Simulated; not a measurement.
The geometry is COD entry 1522791, unchecked; take it as a test cell. It is an old determination, and later ones may differ. The listed cell was then made from it by scaling, straining or moving an atom.

LaMg$_{3}$: DFT, r2SCAN, all-electron LAPW, scalar-relativistic.

The relaxation starts from this cell:

```xyz
4
Lattice="0.0000 3.7087 3.7087 3.7087 0.0000 3.7087 3.7087 3.7087 0.0000" Properties=species:S:1:pos:R:3 pbc="T T T"
La    0.0000    0.0000    0.0000
Mg    3.7087    3.7087    3.7087
Mg    1.8543    1.8543    1.8543
Mg    5.5630    5.5630    5.5630
```

Output:

```
The last accepted step is kept in <dir> (removed where the run ends without a failure and the disk answers)
LAPW: plane waves up to 6.227 Å⁻¹, error target 1.0e-3 eV per atom; small_component_spin mean_spin; Mg in spheres of 1.424 Å, 10 of its electrons in bands, Dirac shells []; La in spheres of 1.692 Å, 29 of its electrons in bands, Dirac shells []
Engine: dft
Pseudopotentials: kind: all_electron
Pseudopotential: La, LAPW, valence charge 29, Koelling and Harmon's equation, gaussian nucleus
Pseudopotential: Mg, LAPW, valence charge 10, Koelling and Harmon's equation, gaussian nucleus
Functional definition: r2SCAN
  parameter k0 = 0.174
  parameter k1 = 0.065
  parameter a1 = 4.9479
  exchange = r2scan_x(k0 = k0, k1 = k1, a1 = a1)
  correlation = r2scan_c
Crystal: 4 atoms, lattice volume = 102.019 Å³
Basis set: ecut = 147.7333404565469 eV, 411 PW (Γ), exchange–correlation at level 3
Bands: 36, of which v1, the nominal top of the filled ones, is band 30 counted from 1 (29 counted from 0)
Symmetry: 48 space group operations
Space group: Fm-3m (ITA 225), of the structure as read, at distance tolerance 4.7e-5 Å
k-points: 29 of 512
Non-local potential: La, projectors of the file, none
Non-local potential: Mg, projectors of the file, none
Initial density: superposition of atomic densities (chi_scale 0.1, normalization cell, long waves kept (reshape's long-wave potential 0.00 eV rms))
Initial wavefunctions: plane waves of lowest kinetic energy (no species holds an atomic orbital)
Functional: x = r2scan, c = r2scan; τ floored in thin density (d = 2e-4 eV/Å³)
iter 1 solved again at ethr=4.72e-4 eV; its pass at ethr=1.00e-1 eV (dr2=2.79e-1 eV) is discarded
SCF iter   1: F=—  HF=-247499.669141 eV  |F-HF|=—  |Δ(HF+E_count)|=         —  Δρ=1.20e-2  dr2=2.79e-1  dr2_τ=4.86e-3  ethr=4.72e-4  ⟨swp⟩=2.3  Hψ=7065  notcnv=0
preconditioner: auto → Kerker (q_TF=auto, 2.490 Å⁻¹)  [metal: Δε(μ)=0.108 eV  Ē_g=3.810 eV  σ=0.050 eV  W_gap=0.42  n_scr=26 (ndim 8)  ℏωp=11.0 eV  f_vac=0.000  D(μ)=2.76/eV (n_scr^D=14)]
SCF iter   2: F=—  HF=-247499.781270 eV  |F-HF|=—  |Δ(HF+E_count)|=   1.12e-1  Δρ=8.36e-3  dr2=1.25e-1  dr2_τ=9.27e-4  ethr=4.72e-4  ⟨swp⟩=2.1  Hψ=3386  notcnv=0
SCF iter   3: F=—  HF=-247499.820617 eV  |F-HF|=—  |Δ(HF+E_count)|=   3.93e-2  Δρ=3.33e-3  dr2=2.02e-2  dr2_τ=2.97e-4  ethr=2.12e-4  ⟨swp⟩=2.6  Hψ=3371  notcnv=0
iter 4 solved again at ethr=2.38e-6 eV; its pass at ethr=3.43e-5 eV (dr2=1.41e-3 eV) is discarded
SCF iter   4: F=—  HF=-247499.822730 eV  |F-HF|=—  |Δ(HF+E_count)|=         —  Δρ=9.48e-4  dr2=1.40e-3  dr2_τ=4.08e-3  ethr=2.38e-6  ⟨swp⟩=2.0  Hψ=5493  notcnv=0
the basis was enlarged: its passes take 443.6 KiB over the memory plan, 1 of 1 planned eigensolver slots
SCF iter   5: F=—  HF=-247499.822967 eV  |F-HF|=—  |Δ(HF+E_count)|=   2.37e-4  Δρ=3.68e-4  dr2=3.90e-4  dr2_τ=2.75e-3  ethr=2.38e-6  ⟨swp⟩=2.7  Hψ=3258  notcnv=0
SCF iter   6: F=—  HF=-247499.822736 eV  |F-HF|=—  |Δ(HF+E_count)|=   2.31e-4  Δρ=1.70e-4  dr2=6.66e-5  dr2_τ=1.42e-5  ethr=6.61e-7  ⟨swp⟩=2.5  Hψ=3239  notcnv=0
SCF iter   7: F=—  HF=-247499.822691 eV  |F-HF|=—  |Δ(HF+E_count)|=   4.53e-5  Δρ=4.17e-5  dr2=3.15e-6  dr2_τ=4.56e-6  ethr=1.13e-7  ⟨swp⟩=3.0  Hψ=3442  notcnv=0
SCF iter   8: F=—  HF=-247499.822692 eV  |F-HF|=—  |Δ(HF+E_count)|=   9.75e-7  Δρ=1.08e-5  dr2=2.78e-7  dr2_τ=8.42e-7  ethr=5.33e-9  ⟨swp⟩=3.0  Hψ=3282  notcnv=0
SCF iter   9: F=-247499.822692 eV  HF=-247499.822692 eV  |F-HF|=4.37e-8  |Δ(HF+E_count)|=   4.32e-8  Δρ=4.71e-6  dr2=6.76e-8  dr2_τ=1.67e-8  ethr=4.71e-10  ⟨swp⟩=2.0  Hψ=3215  notcnv=0
SCF 1 converged in 9 iterations: F = -247499.822692 eV  dr2 = 6.76e-8
relax step   1: F+E_penalty+E_count = -247499.82269171 eV  Δ(F+E_penalty+E_count) = +0.000e0 eV  max|allowed force component| = 8.674e-19 eV/Å  Δτ_max = 0.0000 Å  P = +1.372 GPa  Ω = 102.019 Å³  (9 SCF iters, accepted)
Crystal: 4 atoms, lattice volume = 105.523 Å³
Basis set: ecut = 144.44416337087023 eV, 411 PW (Γ), exchange–correlation at level 3
Initial density: handed on by an earlier stage of this run
Initial wavefunctions: those handed on with the density
iter 1 solved again at ethr=3.86e-7 eV; its pass at ethr=1.00e-1 eV (dr2=2.28e-4 eV) is discarded
SCF iter   1: F=—  HF=-247499.837073 eV  |F-HF|=—  |Δ(HF+E_count)|=         —  Δρ=3.20e-4  dr2=2.10e-4  dr2_τ=1.77e-4  ethr=3.86e-7  ⟨swp⟩=5.0  Hψ=5828  notcnv=0
preconditioner: auto → Kerker (q_TF=auto, 2.476 Å⁻¹)  [metal: Δε(μ)=0.063 eV  Ē_g=3.862 eV  σ=0.050 eV  W_gap=0.29  n_scr=26 (ndim 8)  ℏωp=10.8 eV  f_vac=0.000  D(μ)=2.84/eV (n_scr^D=14)]
SCF iter   2: F=—  HF=-247499.837219 eV  |F-HF|=—  |Δ(HF+E_count)|=   1.46e-4  Δρ=2.36e-4  dr2=1.41e-4  dr2_τ=9.22e-6  ethr=3.56e-7  ⟨swp⟩=3.0  Hψ=3327  notcnv=0
SCF iter   3: F=—  HF=-247499.837300 eV  |F-HF|=—  |Δ(HF+E_count)|=   8.11e-5  Δρ=8.98e-5  dr2=2.61e-5  dr2_τ=2.40e-6  ethr=2.40e-7  ⟨swp⟩=3.0  Hψ=3445  notcnv=0
SCF iter   4: F=—  HF=-247499.837341 eV  |F-HF|=—  |Δ(HF+E_count)|=   4.06e-5  Δρ=5.65e-5  dr2=1.12e-5  dr2_τ=9.74e-7  ethr=4.43e-8  ⟨swp⟩=3.0  Hψ=3445  notcnv=0
iter 5 solved again at ethr=3.27e-10 eV; its pass at ethr=1.90e-8 eV (dr2=1.93e-7 eV) is discarded
SCF iter   5: F=—  HF=-247499.837341 eV  |F-HF|=—  |Δ(HF+E_count)|=   1.13e-7  Δρ=1.28e-5  dr2=1.93e-7  dr2_τ=4.39e-6  ethr=3.27e-10  ⟨swp⟩=2.0  Hψ=5469  notcnv=0
SCF iter   6: F=—  HF=-247499.837341 eV  |F-HF|=—  |Δ(HF+E_count)|=   5.52e-8  Δρ=7.21e-6  dr2=1.01e-7  dr2_τ=4.30e-7  ethr=3.27e-10  ⟨swp⟩=3.0  Hψ=3317  notcnv=0
SCF iter   7: F=—  HF=-247499.837341 eV  |F-HF|=—  |Δ(HF+E_count)|=   2.00e-8  Δρ=2.96e-6  dr2=1.32e-8  dr2_τ=1.11e-7  ethr=1.71e-10  ⟨swp⟩=3.0  Hψ=3358  notcnv=0
SCF iter   8: F=-247499.837341 eV  HF=-247499.837341 eV  |F-HF|=6.98e-10  |Δ(HF+E_count)|=  8.44e-10  Δρ=1.12e-6  dr2=2.46e-9  dr2_τ=3.03e-10  ethr=2.24e-11  ⟨swp⟩=2.9  Hψ=3258  notcnv=0
SCF 2 converged in 8 iterations: F = -247499.837341 eV  dr2 = 2.46e-9
relax step   2: F+E_penalty+E_count = -247499.83734082 eV  Δ(F+E_penalty+E_count) = -1.465e-2 eV  max|allowed force component| = 5.466e-19 eV/Å  Δτ_max = 0.0000 Å  P = +0.004 GPa  Ω = 105.523 Å³  (8 SCF iters, accepted)
iter 1 solved again at ethr=6.60e-11 eV; its pass at ethr=1.00e-1 eV (dr2=3.89e-8 eV) is discarded
SCF iter   1: F=—  HF=-247499.837323 eV  |F-HF|=—  |Δ(HF+E_count)|=         —  Δρ=5.51e-6  dr2=4.71e-8  dr2_τ=1.39e-10  ethr=6.60e-11  ⟨swp⟩=7.3  Hψ=6187  notcnv=0
preconditioner: auto → Kerker (q_TF=auto, 2.476 Å⁻¹)  [metal: Δε(μ)=0.059 eV  Ē_g=3.860 eV  σ=0.050 eV  W_gap=0.27  n_scr=26 (ndim 8)  ℏωp=10.8 eV  f_vac=0.000  D(μ)=2.85/eV (n_scr^D=14)]
iter 2 solved again at ethr=5.39e-12 eV; its pass at ethr=6.60e-11 eV (dr2=3.18e-9 eV) is discarded
SCF iter   2: F=-247499.837363 eV  HF=-247499.837363 eV  |F-HF|=1.35e-7  |Δ(HF+E_count)|=   3.98e-5  Δρ=1.69e-6  dr2=3.18e-9  dr2_τ=3.80e-11  ethr=5.39e-12  ⟨swp⟩=2.0  Hψ=5820  notcnv=0
SCF 3 converged in 2 iterations: F = -247499.837363 eV  dr2 = 3.18e-9
relax step   3: F+E_penalty+E_count = -247499.83736336 eV  Δ(F+E_penalty+E_count) = -2.253e-5 eV  max|allowed force component| = 1.084e-18 eV/Å  Δτ_max = 0.0000 Å  P = +0.003 GPa  Ω = 105.523 Å³  stress off target by 3.10e-3 GPa  SCF on the basis re-selected at this cell (its energy is not comparable with the rows above)  (2 SCF iters)
basis re-selected at this cell: Δ(F+E_penalty+E_count) = -2.253e-5 eV, ΔP = -0.000 GPa vs the last step (what re-selecting the basis moved, after the strain that the cell walked since its last selection, with what the two solves' SCF thresholds leave and, on support functions, any second-order correction that the steps lacked; it is no measure of the basis error at this ecutwfc). This SCF's stress stands 3.10e-3 GPa from its target on what of the cell is left free (relax.cell.stress_tol is 5.00e-2 GPa) and its largest allowed force component is 1.08e-18 eV/Å (relax.f_tol is 5.00e-3 eV/Å): within both
SCF converged after 2 iterations
Free energy (F): -247499.837363 eV
Harris-Foulkes:  -247499.837363 eV  (|F-HF|=1.35e-7)
Internal energy: -247499.815470 eV  (E = F + TS)
E sigma→0 (E₀):  -247499.826417 eV
Entropy (-TS):   -0.021893 eV (-5.473 meV/atom)
Fermi energy:    8.366242 eV
--- Per-component energies (eV) ---
  E_band       = -3673.922333
  E_kinetic    = 263222.848590
  E_xc         = -6931.891051
  E_electrostatic = -503790.773009  (all electrons and nuclei)
  E_smearing   = -0.021893  (= −TS)
  E_closure    = 0.000000  (closes the sum)
  Σ components = -247499.837363   (vs F -247499.837363, Δ=0.00e0)
  Basis errors (estimates in eV, not in F): energy 4.6e-4 per atom: plane waves 4.1e-4 (2.0e-4 summed), levels above the bands 1.2e-18, relativity 7.0e-8, radial functions 4.5e-5, core shells 2.5e-12; eigenvalues (radial functions only) 7.0e-7; not estimated: angular momenta, meshes, grids; target (lapw.basis_error) 1.0e-3; muffin-tin radii Mg 1.440 Å, La 1.711 Å
--- Forces (eV/Å), atoms counted from 1 ---
  atom   1  La     0.00000000    -0.00000000     0.00000000
  atom   2  Mg    -0.00000000    -0.00000000     0.00000000
  atom   3  Mg     0.00000000     0.00000000     0.00000000
  atom   4  Mg    -0.00000000    -0.00000000    -0.00000000
  max |Σ_I F_I| component: 1.01e-18 eV/Å
--- Stress (GPa, compression-positive) ---
        0.003101      -0.000000      -0.000000
       -0.000000       0.003101      -0.000000
       -0.000000      -0.000000       0.003101
  P = ⅓ Tr σ = 0.0031 GPa (0.031 kbar)
--- Relaxed structure (2 steps of the walk, 2 accepted, 1 SCFs on fresh bases) ---
  F+E_penalty+E_count = -247499.83736336 eV   max|allowed force component| = 1.084e-18 eV/Å   (the final SCF, on the basis selected at the relaxed cell)
  cell:  # Å, volume = 105.5229 Å³
    - [3.821529024671693e-35, 3.750641676332766, 3.750641676332766]
    - [3.750641676332766, 7.643058049343385e-35, 3.750641676332766]
    - [3.750641676332766, 3.750641676332766, 2.2929174148030154e-34]
  atoms:
    - { symbol: La, position: [5.409447840780136e-35, -1.6769288306418422e-35, -5.463542319187937e-35] }
    - { symbol: Mg, position: [0.5, 0.5, 0.5] }
    - { symbol: Mg, position: [0.25, 0.25, 0.25] }
    - { symbol: Mg, position: [0.75, 0.75, 0.75] }
```

Cost: the run behind this (4 atoms in its input) took 31 s of wall time on one thread of Intel Xeon Platinum 8375C (Ice Lake), with a peak memory of 0.44 GiB. The command was `dft run input.yaml --threads 1 --pin off --max-ram 3072MiB --backend cpu --events-out ev --progress --plain --runs-dir out`. The host was shared, so the time is rough. The program was a development build.
